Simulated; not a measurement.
Computed with DFT PBE+D3(BJ), scalar-relativistic, plane waves, PAW.

Structure of Te2W:

```
Te W
1.0
     3.49988    0.00000    0.00000
    -1.74994    3.03098    0.00000
     0.00000    0.00000   13.74321
Te W
4 2
Direct
  0.33333 0.66667 0.88283
  0.66667 0.33333 0.11717
  0.66667 0.33333 0.38283
  0.33333 0.66667 0.61717
  0.33333 0.66667 0.25000
  0.66667 0.33333 0.75000
```

Settings: cutoff 420 eV, Γ-centred mesh 9×9×2 on the computed 6-atom cell, Gaussian smearing of 0.02 eV; no spin polarisation.

Levels along Γ–M–K–Γ–A–L–H–A | L–M | H–K, in eV from a zero inside the gap, sorted by energy at each point. Points in fractions of the primitive reciprocal vectors: Γ (0.000 0.000 0.000), M (0.500 0.000 0.000), K (0.333 0.333 0.000), A (0.000 0.000 0.500), L (0.500 0.000 0.500), H (0.333 0.333 0.500).
```
point k (1/Å, with 2π) band 43  band 44  band 45  band 46  band 47  band 48  band 49
    Γ             0.000    -1.36    -1.36    -0.82    -0.43     2.53     2.53     2.69
    -             0.148    -1.47    -1.42    -0.67    -0.52     2.28     2.39     2.42
    -             0.296    -1.65    -1.53    -0.81    -0.76     1.68     1.92     1.96
    -             0.444    -1.75    -1.55    -1.25    -1.19     1.01     1.59     1.70
    -             0.592    -1.65    -1.58    -1.57    -1.41     0.78     1.39     1.48
    -             0.740    -1.97    -1.66    -1.36    -1.10     0.93     1.26     1.48
    -             0.888    -1.89    -1.58    -1.25    -0.89     1.22     1.26     1.37
    M             1.036    -1.73    -1.59    -1.22    -0.81     1.29     1.34     1.34
    -             1.122    -1.91    -1.73    -1.22    -0.81     1.31     1.31     1.39
    -             1.208    -2.30    -2.12    -1.20    -0.78     1.23     1.38     1.41
    -             1.293    -2.56    -2.24    -1.16    -0.73     1.14     1.29     1.56
    -             1.378    -2.53    -2.23    -1.08    -0.66     1.02     1.13     1.21
    -             1.464    -2.49    -2.27    -0.95    -0.56     0.88     0.93     0.93
    -             1.549    -2.45    -2.33    -0.83    -0.45     0.74     0.75     0.77
    K             1.635    -2.40    -2.40    -0.77    -0.40     0.67     0.67     0.72
    -             1.806    -2.44    -2.24    -0.95    -0.62     0.79     0.86     1.02
    -             1.977    -2.21    -2.02    -1.12    -0.90     0.52     1.14     1.52
    -             2.148    -1.82    -1.73    -1.18    -1.00     0.29     1.19     1.33
    -             2.319    -1.67    -1.39    -1.19    -1.15     0.65     1.39     1.43
    -             2.490    -1.54    -1.51    -0.91    -0.76     1.41     1.74     1.88
    -             2.661    -1.52    -1.42    -0.64    -0.55     2.24     2.30     2.34
    Γ             2.832    -1.36    -1.36    -0.82    -0.43     2.53     2.53     2.69
    -             2.864    -1.36    -1.36    -0.80    -0.43     2.53     2.53     2.67
    -             2.897    -1.36    -1.36    -0.76    -0.43     2.54     2.54     2.64
    -             2.930    -1.36    -1.36    -0.70    -0.44     2.54     2.54     2.62
    -             2.962    -1.37    -1.37    -0.65    -0.46     2.54     2.54     2.60
    -             2.995    -1.38    -1.38    -0.60    -0.47     2.55     2.55     2.59
    -             3.028    -1.38    -1.38    -0.56    -0.49     2.55     2.55     2.57
    A             3.060    -1.39    -1.39    -0.52    -0.52     2.56     2.56     2.56
    -             3.208    -1.46    -1.46    -0.56    -0.56     2.30     2.30     2.55
    -             3.357    -1.67    -1.67    -0.79    -0.79     1.86     1.86     2.01
    -             3.505    -1.79    -1.79    -1.23    -1.23     1.34     1.34     1.87
    -             3.653    -1.59    -1.59    -1.49    -1.49     1.14     1.14     1.54
    -             3.801    -1.72    -1.72    -1.22    -1.22     1.20     1.20     1.35
    -             3.949    -1.67    -1.67    -1.07    -1.07     1.31     1.31     1.42
    L             4.097    -1.62    -1.62    -1.02    -1.02     1.31     1.31     1.62
    -             4.182    -1.78    -1.78    -1.01    -1.01     1.31     1.31     1.62
    -             4.268    -2.19    -2.19    -0.98    -0.98     1.29     1.29     1.63
    -             4.353    -2.56    -2.56    -0.93    -0.93     1.23     1.23     1.66
    -             4.439    -2.59    -2.59    -0.86    -0.86     1.09     1.09     1.63
    -             4.524    -2.61    -2.61    -0.77    -0.77     0.91     0.91     1.48
    -             4.610    -2.64    -2.64    -0.68    -0.68     0.74     0.74     1.37
    H             4.695    -2.65    -2.65    -0.63    -0.63     0.67     0.67     1.33
    -             4.866    -2.56    -2.56    -0.81    -0.81     0.90     0.90     1.42
    -             5.037    -2.27    -2.27    -1.01    -1.01     0.89     0.89     1.52
    -             5.208    -1.89    -1.89    -1.09    -1.09     0.68     0.68     1.50
    -             5.379    -1.64    -1.64    -1.17    -1.17     0.98     0.98     1.60
    -             5.550    -1.57    -1.57    -0.87    -0.87     1.60     1.60     1.97
    -             5.721    -1.47    -1.47    -0.57    -0.57     2.24     2.24     2.41
    A             5.892    -1.39    -1.39    -0.52    -0.52     2.56     2.56     2.56
    L             5.892    -1.62    -1.62    -1.02    -1.02     1.31     1.31     1.62
    -             5.925    -1.64    -1.61    -1.06    -0.97     1.31     1.32     1.57
    -             5.957    -1.65    -1.60    -1.10    -0.93     1.30     1.32     1.52
    -             5.990    -1.67    -1.59    -1.14    -0.89     1.30     1.33     1.46
    -             6.023    -1.69    -1.59    -1.17    -0.86     1.29     1.34     1.42
    -             6.055    -1.71    -1.59    -1.20    -0.84     1.29     1.34     1.38
    -             6.088    -1.72    -1.59    -1.21    -0.82     1.29     1.34     1.35
    M             6.121    -1.73    -1.59    -1.22    -0.81     1.29     1.34     1.34
    H             6.121    -2.65    -2.65    -0.63    -0.63     0.67     0.67     1.33
    -             6.153    -2.64    -2.64    -0.67    -0.59     0.67     0.67     1.20
    -             6.186    -2.59    -2.59    -0.70    -0.55     0.67     0.67     1.07
    -             6.219    -2.54    -2.54    -0.73    -0.51     0.67     0.67     0.96
    -             6.251    -2.48    -2.48    -0.75    -0.46     0.67     0.67     0.86
    -             6.284    -2.44    -2.44    -0.76    -0.43     0.67     0.67     0.78
    -             6.317    -2.41    -2.41    -0.77    -0.41     0.67     0.67     0.74
    K             6.349    -2.40    -2.40    -0.77    -0.40     0.67     0.67     0.72
```

Spin-orbit coupling is left out, which matters for the bands of heavy elements.

This form isn't the usual stable structure of the compound.

Cost: 1 run of about 1.9 core-minutes, on Arm Neoverse V1 (shared hosts).